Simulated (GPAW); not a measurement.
# Al2O3 (R3m) in GPAW: further runs

The runs below take Al2O3 through dielectric tensor, with LDA.

All numbers are computed with GPAW 26.7.0; they aren't measurements. Logs are shortened: lines on timing, memory, paths and dates and some standing lists are left out, and cuts for length are marked. The log counts tension as positive stress, the text compression.

## Step 1: The crystal as given

It takes space group R3m (No. 160, trigonal). Conventional cell: a = 2.961 Å, b = 2.961 Å, c = 17.066 Å, α = 90.00°, β = 90.00°, γ = 120.00°. Around Al (site symmetry 3m) lie 5 O at 1.71 to 1.93 Å. Al (site symmetry 3m) is surrounded by 6 O at 1.93 to 1.96 Å. Around O (site symmetry 3m) lie 4 Al at 1.93 Å. O (site symmetry 3m) is surrounded by 4 Al at 1.90 to 1.96 Å. Around O (site symmetry 3m) lie 3 Al at 1.71 Å.

Measurements of this composition are mostly on another form, of space group No. 167.

## Step 2: Dielectric tensor, LDA

Input file run.py:

```python
import numpy as np
from ase import Atoms
from ase.dft.bandgap import bandgap
from ase.io import write
from gpaw import GPAW, PW
from gpaw.response.df import DielectricFunction

atoms = Atoms(['Al', 'Al', 'O', 'O', 'O'],
              cell=[[1.480559096, 0.8548011926, 5.6887756614],
                    [-1.480559096, 0.8548011926, 5.6887756614],
                    [0.0, -1.7096023852, 5.6887756614]],
              scaled_positions=[[0.30673961, 0.30673961, 0.30673961],
                                [0.80706128, 0.80706128, 0.80706128],
                                [0.19349481, 0.19349481, 0.19349481],
                                [0.41787587, 0.41787587, 0.41787587],
                                [0.97182741, 0.97182741, 0.97182741]],
              pbc=True)

calc = GPAW(mode=PW(600),
            xc='LDA',
            kpts={'size': (8, 8, 8), 'gamma': True},
            occupations={'name': 'fermi-dirac', 'width': 0.001},
            nbands=24,
            convergence={'density': 1e-06},
            maxiter=150,
            txt='gpaw.txt')
atoms.calc = calc
energy = atoms.get_potential_energy()
calc.write('gs.gpw')
write('result.traj', atoms)
print(f'Energy: {energy:.6f} eV')
print('Fermi level:', round(calc.get_fermi_level(), 4), 'eV')
print(f'Gap: {bandgap(calc)[0]:.4f} eV, direct: {bandgap(calc, direct=True)[0]:.4f} eV')

for size in [(11, 11, 11)]:
    name = 'x'.join(str(n) for n in size)
    dense = calc.fixed_density(kpts={'size': size, 'gamma': True},
                               nbands=58, convergence={'bands': 52, 'eigenstates': 1e-7},
                               update_fermi_level=True, txt=f'dense-{name}.txt')
    dense.write(f'{name}.gpw', mode='all')
    df = DielectricFunction(f'{name}.gpw', frequencies=np.array([0.0]), hilbert=False, eta=0.001,
                            ecut=80, nbands=52, intraband=False, txt=f'df-{name}.txt')
    for xc in ['RPA']:
        for direction in ['x', 'y', 'z', [0, 1, 1], [1, 0, 1], [1, 1, 0]]:
            e0, e = df.get_macroscopic_dielectric_constant(xc=xc, direction=direction)
            print(f'{name} {xc} {direction}: {e0:.4f} without, {e:.4f} with local fields')
```

Potentials or basis: the program's PAW data sets (release 1.2.1) made for this functional, pw.

Run with:

```bash
OMP_NUM_THREADS=1 python run.py
```

gpaw.txt:

```text
__  _  _
 | _ |_)|_||  |
 |__||  | ||/\| - 26.7.0

Input parameters:
  mode=PW(ecut=600.0),
  convergence={'density': 1e-06},
  kpts=MonkhorstPack(size=(8, 8, 8), gamma=True),
  maxiter=150,
  nbands=24,
  occupations=Occupations(name='fermi-dirac', width=0.001),
  xc=XC(name='LDA')

Diagonalizing LCAO Hamiltonian
Converting LCAO to pw mode

       O

       Al

       O

       Al

       O

Atoms  # Å, Bohr magnetons
|   | symbol |         x |         y |         z |    initial magnetic moments |
|---|--------|-----------|-----------|-----------|-----------------------------|
| 0 |     Al |  0.000000 |  0.000000 |  5.234918 | ( 0.0000,  0.0000,  0.0000) |
| 1 |     Al | -0.000000 | -0.000000 | 13.773572 | ( 0.0000,  0.0000,  0.0000) |
| 2 |      O |  0.000000 | -0.000000 |  3.302246 | ( 0.0000,  0.0000,  0.0000) |
| 3 |      O | -0.000000 | -0.000000 |  7.131606 | ( 0.0000,  0.0000,  0.0000) |
| 4 |      O | -0.000000 |  0.000000 | 16.585524 | ( 0.0000,  0.0000,  0.0000) |

Unit cell  # Å
| periodic |         x |         y |        z |  lengths |    angles |
|----------|-----------|-----------|----------|----------|-----------|
|      yes |  1.480559 |  0.854801 | 5.688776 | 5.940110 | 28.866005 |
|      yes | -1.480559 |  0.854801 | 5.688776 | 5.940110 | 28.866005 |
|      yes |  0.000000 | -1.709602 | 5.688776 | 5.940110 | 28.866005 |

Number of symmetries: 6
Symmetry operations  # r_c * U_cc + t_c -> r_c
|   | kind |            matrix            |
|---|------|------------------------------|
| 0 |  E   |  1, 0, 0,  0, 1, 0,  0, 0, 1 |
| 1 |  σ   |  1, 0, 0,  0, 0, 1,  0, 1, 0 |
| 2 |  σ   |  0, 1, 0,  1, 0, 0,  0, 0, 1 |
| 3 |  C3  |  0, 1, 0,  0, 0, 1,  1, 0, 0 |
| 4 |  C3  |  0, 0, 1,  1, 0, 0,  0, 1, 0 |
| 5 |  σ   |  0, 0, 1,  0, 1, 0,  1, 0, 0 |

BZ-sampling:
  Number of BZ points: 512
  Number of IBZ points: 65

  Monkhorst-Pack size: [8, 8, 8]
  Monkhorst-Pack shift: [0.0625, 0.0625, 0.0625]

K-points  # in reciprocal-cell coordinates
|     |                                coordinates |     weight |
|-----|--------------------------------------------|------------|
|   0 | (  0.00000000,   0.00000000,   0.00000000) | 0.00195312 |
|   1 | (  0.12500000,   0.00000000,  -0.12500000) | 0.01171875 |
|   2 | (  0.12500000,   0.00000000,   0.00000000) | 0.01171875 |
|   3 | (  0.12500000,   0.12500000,  -0.12500000) | 0.01171875 |
|   4 | (  0.12500000,   0.12500000,   0.00000000) | 0.01171875 |
|   5 | (  0.12500000,   0.12500000,   0.12500000) | 0.00390625 |
|   6 | (  0.25000000,  -0.12500000,  -0.12500000) | 0.01171875 |
|   7 | (  0.25000000,   0.00000000,  -0.25000000) | 0.01171875 |
|   8 | (  0.25000000,   0.00000000,  -0.12500000) | 0.02343750 |
|   9 | (  0.25000000,   0.00000000,   0.00000000) | 0.01171875 |
| ... |                                            |            |
|  64 | (  0.50000000,   0.50000000,   0.50000000) | 0.00195312 |

Plane wave coefficients: 1460
Cutoff: 600.0 eV

Spin-components: 1 (collinear spins)
Bands:           24
Projectors:      25
Spin-degeneracy: 2
Datatype:        complex128

Parallelization:
  kpt:    1
  domain: 1
  band:   1

Density:
  Valence electrons: 24.0
  Components: 1
  Grid points: [35 35 35]
  Charge: 0.0  # |e|

Potential:
  Grid points: [35 35 35]

species:
  Al:
    name:    Aluminium
    Z:       13.0
    valence: 3
    core:    10
    charge:  0.0  # [|e|]
    compensation charges:
      type: gauss
      rc: 0.34  # [Å]
      lmax: 2
    cutoffs:
      filter: 1.91  # [Å]
      core: 2.36  # [Å]
    projectors
    | kind |    occ | energy [eV] | rcut [Å] |
    |------|--------|-------------|----------|
    |   3s |  2.000 |      -7.830 |    1.085 |
    |   3p |  1.000 |      -2.783 |    1.085 |
    |    s |        |      19.382 |    1.085 |
    |    p |        |      24.428 |    1.085 |
    |    d |        |       0.000 |    1.085 |

    Using partial waves for Al as LCAO basis

  O:
    name:    Oxygen
    Z:       8.0
    valence: 6
    core:    2
    charge:  0.0  # [|e|]
    compensation charges:
      type: gauss
      rc: 0.21  # [Å]
      lmax: 2
    cutoffs:
      filter: 1.17  # [Å]
      core: 0.83  # [Å]
    projectors
    | kind |    occ | energy [eV] | rcut [Å] |
    |------|--------|-------------|----------|
    |   2s |  2.000 |     -23.752 |    0.688 |
    |   2p |  4.000 |      -9.195 |    0.598 |
    |    s |        |       3.459 |    0.688 |
    |    p |        |      18.016 |    0.598 |
    |    d |        |       0.000 |    0.619 |

    Using partial waves for O as LCAO basis

Reference energy: -19240.566820  # eV

eigensolver:
  PPCG
  Converge bands: occupied
  niter=2

density mixing:
  MSR1-Mixer
  Pratt-step length: 0.05
  Maximum mixing coefficient: 0.75
  Old densities: 10
  SVD Regularization: 0.005
  Good broyden scale: 1.0
  Trust region scale: 1.0
  Backstep threshold: 4.0
  History deletion threshold: 6.0
  Fourier metric: weight=20.0, sigma=0.015

occupation numbers:
  Fermi-Dirac:
    width: 0.0010  # eV

poisson solver:
  ecut: 4800.0  # eV

xc functional:
  name: None

convergence criteria:
- Maximum integral of absolute [dens]ity change: 1e-06 electrons / valence electron
- Maximum [total energy] change in last 3 cyles: 0.0005 eV / valence electron
- Maximum integral of absolute [eigenst]ate change: 4e-08 eV^2 / valence electron
maximum number of iterations: 150

SCF iterations
|iter     | |      energy | eigst |  dens |
|---------|-|-------------|-------|-------|
|iter:   1| |  -45.327475 | -0.14 |       |
|iter:   2| |  -44.315404 | -2.23 | -0.70 |
|iter:   3| |  -41.198649 | -1.12 | -0.75 |
|iter:   4| |  -41.180541 | -3.35 | -1.36 |
|iter:   5| |  -41.179391 | -3.74 | -1.68 |
|iter:   6| |  -41.179464c| -5.99 | -2.83 |
|iter:   7| |  -41.179474c| -6.57 | -3.28 |
|iter:   8| |  -41.179472c| -7.32 | -4.01 |
|iter:   9| |  -41.179472c| -8.00c| -4.59 |
|iter:  10| |  -41.179472c| -8.52c| -4.99 |
|iter:  11| |  -41.179472c| -9.34c| -5.67 |
|iter:  12| |  -41.179472c|-10.52c| -6.22c|

Converged in 12 steps
Energy contributions relative to reference atoms: (reference = -19240.566820)

Energy contributions:
  Kinetic:          52.765760
  Coulomb:         -45.703064
  Zero:              0.399156
  External:          0.000000
  Xc:              -48.641324
  Entropy:          -0.000000
  Spinorbit:         0.000000
  ----------------------------
  Free energy:     -41.179472
  Extrapolated:    -41.179472

dipole moment: (-0.000000, -0.000000, 38.853573)  # |e|*Ang

Fermi level: 7.251
Eigenvalues  # (at kpt = [0.000, 0.000, 0.000])
| band index |      eig [eV] | occ [0-2] |
|------------|---------------|-----------|
|          0 |       -13.355 |     2.000 |
|        ... |               |           |
|          4 |         1.901 |     2.000 |
|          5 |         2.549 |     2.000 |
|          6 |         2.549 |     2.000 |
|          7 |         4.524 |     2.000 |
|          8 |         4.524 |     2.000 |
|          9 |         5.502 |     2.000 |
[... 8 lines left out ...]
|         18 |        20.677 |     0.000 |
|         19 |        20.677 |     0.000 |
|        ... |               |           |
|         23 |        25.975 |     0.000 |

Gap: 4.597 eV
Transition (v -> c):
  (s=0, k=0, n=11, [0.00, 0.00, 0.00]) -> (s=0, k=0, n=12, [0.00, 0.00, 0.00])
No difference between direct/indirect transitions
# Writing to gs.gpw (mode='')
```

Wall time 16 min (1 thread of Arm Neoverse V2, shared host); peak memory 0.67 GiB.

Results:

* Free energy: -41.1795 eV
* Band gap on the k mesh: 4.60 eV, direct
* Electronic dielectric tensor (diagonal): 3.14, 3.14, 3.05

Electronic dielectric tensor:
```
3.14 0.00 0.00
0.00 3.14 0.00
0.00 0.00 3.05
```

Caveat: the long-wavelength limit can be off by a per cent or two; an odd mesh through Γ misses points on the zone boundary, where band edges often lie; the program warned that so skewed a cell can give wrong results.

## Step 3: Dielectric tensor, LDA

This run uses another cell than the first one, of 8.82 Å³/atom, 1.021 times its volume.

Edit run.py of step 2 so:

```diff
@@ -8,5 +8,5 @@
 atoms = Atoms(['Al', 'Al', 'O', 'O', 'O'],
-              cell=[[1.480559096, 0.8548011926, 5.6887756614],
-                    [-1.480559096, 0.8548011926, 5.6887756614],
-                    [0.0, -1.7096023852, 5.6887756614]],
+              cell=[[1.490770171, 0.8606965595, 5.7280098368],
+                    [-1.490770171, 0.8606965595, 5.7280098368],
+                    [0.0, -1.7213931191, 5.7280098368]],
               scaled_positions=[[0.30673961, 0.30673961, 0.30673961],
```

Potentials or basis: the program's PAW data sets (release 1.2.1) made for this functional, pw.

Run with:

```bash
OMP_NUM_THREADS=1 python run.py
```

gpaw.txt:

```text
__  _  _
 | _ |_)|_||  |
 |__||  | ||/\| - 26.7.0

Input parameters:
  mode=PW(ecut=600.0),
  convergence={'density': 1e-06},
  kpts=MonkhorstPack(size=(8, 8, 8), gamma=True),
  maxiter=150,
  nbands=24,
  occupations=Occupations(name='fermi-dirac', width=0.001),
  xc=XC(name='LDA')

Diagonalizing LCAO Hamiltonian
Converting LCAO to pw mode

       O

       Al

       O

       Al

       O

Atoms  # Å, Bohr magnetons
|   | symbol |         x |         y |         z |    initial magnetic moments |
|---|--------|-----------|-----------|-----------|-----------------------------|
| 0 |     Al | -0.000000 | -0.000000 |  5.271023 | ( 0.0000,  0.0000,  0.0000) |
| 1 |     Al |  0.000000 | -0.000000 | 13.868565 | ( 0.0000,  0.0000,  0.0000) |
| 2 |      O |  0.000000 | -0.000000 |  3.325021 | ( 0.0000,  0.0000,  0.0000) |
| 3 |      O | -0.000000 | -0.000000 |  7.180791 | ( 0.0000,  0.0000,  0.0000) |
| 4 |      O | -0.000000 | -0.000000 | 16.699911 | ( 0.0000,  0.0000,  0.0000) |

Unit cell  # Å
| periodic |         x |         y |        z |  lengths |    angles |
|----------|-----------|-----------|----------|----------|-----------|
|      yes |  1.490770 |  0.860697 | 5.728010 | 5.981078 | 28.866005 |
|      yes | -1.490770 |  0.860697 | 5.728010 | 5.981078 | 28.866005 |
|      yes |  0.000000 | -1.721393 | 5.728010 | 5.981078 | 28.866005 |

Number of symmetries: 6
Symmetry operations  # r_c * U_cc + t_c -> r_c
|   | kind |            matrix            |
|---|------|------------------------------|
| 0 |  E   |  1, 0, 0,  0, 1, 0,  0, 0, 1 |
| 1 |  σ   |  1, 0, 0,  0, 0, 1,  0, 1, 0 |
| 2 |  σ   |  0, 1, 0,  1, 0, 0,  0, 0, 1 |
| 3 |  C3  |  0, 1, 0,  0, 0, 1,  1, 0, 0 |
| 4 |  C3  |  0, 0, 1,  1, 0, 0,  0, 1, 0 |
| 5 |  σ   |  0, 0, 1,  0, 1, 0,  1, 0, 0 |

BZ-sampling:
  Number of BZ points: 512
  Number of IBZ points: 65

  Monkhorst-Pack size: [8, 8, 8]
  Monkhorst-Pack shift: [0.0625, 0.0625, 0.0625]

K-points  # in reciprocal-cell coordinates
|     |                                coordinates |     weight |
|-----|--------------------------------------------|------------|
|   0 | (  0.00000000,   0.00000000,   0.00000000) | 0.00195312 |
|   1 | (  0.12500000,   0.00000000,  -0.12500000) | 0.01171875 |
|   2 | (  0.12500000,   0.00000000,   0.00000000) | 0.01171875 |
|   3 | (  0.12500000,   0.12500000,  -0.12500000) | 0.01171875 |
|   4 | (  0.12500000,   0.12500000,   0.00000000) | 0.01171875 |
|   5 | (  0.12500000,   0.12500000,   0.12500000) | 0.00390625 |
|   6 | (  0.25000000,  -0.12500000,  -0.12500000) | 0.01171875 |
|   7 | (  0.25000000,   0.00000000,  -0.25000000) | 0.01171875 |
|   8 | (  0.25000000,   0.00000000,  -0.12500000) | 0.02343750 |
|   9 | (  0.25000000,   0.00000000,   0.00000000) | 0.01171875 |
| ... |                                            |            |
|  64 | (  0.50000000,   0.50000000,   0.50000000) | 0.00195312 |

Plane wave coefficients: 1490
Cutoff: 600.0 eV

Spin-components: 1 (collinear spins)
Bands:           24
Projectors:      25
Spin-degeneracy: 2
Datatype:        complex128

Parallelization:
  kpt:    1
  domain: 1
  band:   1

Density:
  Valence electrons: 24.0
  Components: 1
  Grid points: [35 35 35]
  Charge: 0.0  # |e|

Potential:
  Grid points: [35 35 35]

species:
  Al:
    name:    Aluminium
    Z:       13.0
    valence: 3
    core:    10
    charge:  0.0  # [|e|]
    compensation charges:
      type: gauss
      rc: 0.34  # [Å]
      lmax: 2
    cutoffs:
      filter: 1.91  # [Å]
      core: 2.36  # [Å]
    projectors
    | kind |    occ | energy [eV] | rcut [Å] |
    |------|--------|-------------|----------|
    |   3s |  2.000 |      -7.830 |    1.085 |
    |   3p |  1.000 |      -2.783 |    1.085 |
    |    s |        |      19.382 |    1.085 |
    |    p |        |      24.428 |    1.085 |
    |    d |        |       0.000 |    1.085 |

    Using partial waves for Al as LCAO basis

  O:
    name:    Oxygen
    Z:       8.0
    valence: 6
    core:    2
    charge:  0.0  # [|e|]
    compensation charges:
      type: gauss
      rc: 0.21  # [Å]
      lmax: 2
    cutoffs:
      filter: 1.17  # [Å]
      core: 0.83  # [Å]
    projectors
    | kind |    occ | energy [eV] | rcut [Å] |
    |------|--------|-------------|----------|
    |   2s |  2.000 |     -23.752 |    0.688 |
    |   2p |  4.000 |      -9.195 |    0.598 |
    |    s |        |       3.459 |    0.688 |
    |    p |        |      18.016 |    0.598 |
    |    d |        |       0.000 |    0.619 |

    Using partial waves for O as LCAO basis

Reference energy: -19240.566820  # eV

eigensolver:
  PPCG
  Converge bands: occupied
  niter=2

density mixing:
  MSR1-Mixer
  Pratt-step length: 0.05
  Maximum mixing coefficient: 0.75
  Old densities: 10
  SVD Regularization: 0.005
  Good broyden scale: 1.0
  Trust region scale: 1.0
  Backstep threshold: 4.0
  History deletion threshold: 6.0
  Fourier metric: weight=20.0, sigma=0.015

occupation numbers:
  Fermi-Dirac:
    width: 0.0010  # eV

poisson solver:
  ecut: 4800.0  # eV

xc functional:
  name: None

convergence criteria:
- Maximum integral of absolute [dens]ity change: 1e-06 electrons / valence electron
- Maximum [total energy] change in last 3 cyles: 0.0005 eV / valence electron
- Maximum integral of absolute [eigenst]ate change: 4e-08 eV^2 / valence electron
maximum number of iterations: 150

SCF iterations
|iter     | |      energy | eigst |  dens |
|---------|-|-------------|-------|-------|
|iter:   1| |  -45.314258 | -0.14 |       |
|iter:   2| |  -44.307124 | -2.22 | -0.70 |
|iter:   3| |  -41.235963 | -1.13 | -0.75 |
|iter:   4| |  -41.217185 | -3.37 | -1.36 |
|iter:   5| |  -41.215679 | -3.76 | -1.67 |
|iter:   6| |  -41.215750c| -5.93 | -2.82 |
|iter:   7| |  -41.215761c| -6.29 | -3.26 |
|iter:   8| |  -41.215757c| -6.97 | -3.85 |
|iter:   9| |  -41.215757c| -7.94c| -4.58 |
|iter:  10| |  -41.215757c| -8.50c| -5.00 |
|iter:  11| |  -41.215757c| -9.09c| -5.52 |
|iter:  12| |  -41.215757c|-10.29c| -6.23c|

Converged in 12 steps
Energy contributions relative to reference atoms: (reference = -19240.566820)

Energy contributions:
  Kinetic:          47.345927
  Coulomb:         -41.472985
  Zero:              0.404636
  External:          0.000000
  Xc:              -47.493335
  Entropy:          -0.000000
  Spinorbit:         0.000000
  ----------------------------
  Free energy:     -41.215757
  Extrapolated:    -41.215757

dipole moment: (0.000000, -0.000000, 39.242265)  # |e|*Ang

Fermi level: 6.923
Eigenvalues  # (at kpt = [0.000, 0.000, 0.000])
| band index |      eig [eV] | occ [0-2] |
|------------|---------------|-----------|
|          0 |       -13.442 |     2.000 |
|        ... |               |           |
|          4 |         1.741 |     2.000 |
|          5 |         2.362 |     2.000 |
|          6 |         2.362 |     2.000 |
|          7 |         4.342 |     2.000 |
|          8 |         4.342 |     2.000 |
|          9 |         5.286 |     2.000 |
[... 8 lines left out ...]
|         18 |        20.248 |     0.000 |
|         19 |        20.248 |     0.000 |
|        ... |               |           |
|         23 |        25.488 |     0.000 |

Gap: 4.408 eV
Transition (v -> c):
  (s=0, k=0, n=11, [0.00, 0.00, 0.00]) -> (s=0, k=0, n=12, [0.00, 0.00, 0.00])
No difference between direct/indirect transitions
# Writing to gs.gpw (mode='')
```

Wall time 16 min (1 thread of Arm Neoverse V2, shared host); peak memory 0.67 GiB.

Results:

- Free energy: -41.2158 eV
- Band gap on the k mesh: 4.41 eV, direct
- Electronic dielectric tensor (diagonal): 3.17, 3.17, 3.07

Electronic dielectric tensor:
```
3.17 0.00 0.00
0.00 3.17 0.00
0.00 0.00 3.07
```

Caveat: the long-wavelength limit can be off by a per cent or two; an odd mesh through Γ misses points on the zone boundary, where band edges often lie; the program warned that so skewed a cell can give wrong results.

(Continued in part 2 of 2.)
